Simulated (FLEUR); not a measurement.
Runs of FLEUR MaX-R8.1 (later development tree) on MnAu. The structure is tetragonal, space group P4/mmm (No. 123). The conventional cell has a = 3.189 Å, b = 3.189 Å, c = 3.310 Å, α = 90.00°, β = 90.00°, γ = 90.00°. Au (site symmetry 4/mmm) is surrounded by 8 Mn at 2.80 Å and 4 Au at 3.19 Å. Mn (site symmetry 4/mmm) has 8 Au at 2.80 Å and 4 Mn at 3.19 Å as nearest neighbours. The cell comes from a database or a generator and needn't be the stable form of this composition.

| task | level | spin | gmax | muffin-tin radii | max iterations | mixing factor | mixer | kmax | gap on the mesh (eV) | moment (μB) |
| --- | --- | --- | --- | --- | --- | --- | --- | --- | --- | --- |
| single point | SCAN | collinear, ferromagnetic start | 12.7 1/bohr | Au 2.42, Mn 2.42 bohr | 80 | 0.05 | Anderson | 4.1 1/bohr | none | 4.34 |
| single point | PBEsol | collinear, ferromagnetic start | 12.7 1/bohr | Au 2.42, Mn 2.42 bohr | 60 | 0.05 | Anderson | 4.1 1/bohr | none | (a) |
| band structure | SCAN | collinear, ferromagnetic start | 12.7 1/bohr | Au 2.45, Mn 2.45 bohr | 80 | 0.05 | Anderson | 4.1 1/bohr | - | 4.33 |
| single point | LDA | collinear, ferromagnetic start | 12.7 1/bohr | Au 2.42, Mn 2.42 bohr | 60 | 0.05 | Anderson | 4.1 1/bohr | none | 4.03 |
| band structure | LDA | collinear, ferromagnetic start | 12.7 1/bohr | Au 2.45, Mn 2.45 bohr | 60 | 0.05 | Anderson | 4.1 1/bohr | - | 4.03 |
| single point | TPSS | collinear, ferromagnetic start | 12.7 1/bohr | Au 2.42, Mn 2.42 bohr | 80 | 0.05 | Anderson | 4.1 1/bohr | none | 4.19 |
| single point | r2SCAN | collinear, ferromagnetic start | 12.7 1/bohr | Au 2.42, Mn 2.42 bohr | 80 | 0.05 | Anderson | 4.1 1/bohr | none | 4.34 |

Alike in all rows: potentials or basis all-electron, FLAPW; cell as given; k mesh 8 × 8 × 8; smearing fermi-dirac 0.05 eV.

Task: Estimate the missing entries.

Result: (a) 4.12.

Caveats: the meta-GGA is that of a development version, with a GGA for the radial functions and cores and without core tails (some runs); spin-orbit coupling is left out, which moves the levels of the heavy elements (some runs).

A k mesh can miss the band edges, and the runs leave out spin-orbit coupling on Au.

A gap of «none» marks a metal or a gap under the smearing width.

Wall times with 2 atoms in the input: LDA single point, 2.4 min; LDA band structure, 2.4 min; PBEsol single point, 2.5 min; r2SCAN single point, 2.8 min; TPSS single point, 2.9 min; SCAN single point, 2.9 min; SCAN band structure, 3.6 min. They ran on one thread of Arm Neoverse V1 or Arm Neoverse V2. Launch command of the longest: `inpgen -f crystal.txt -profile fastHighL; fleur_MPI; fleur_MPI (bands)`. This isn't a like-for-like benchmark. The hosts were shared, so the times are rough.
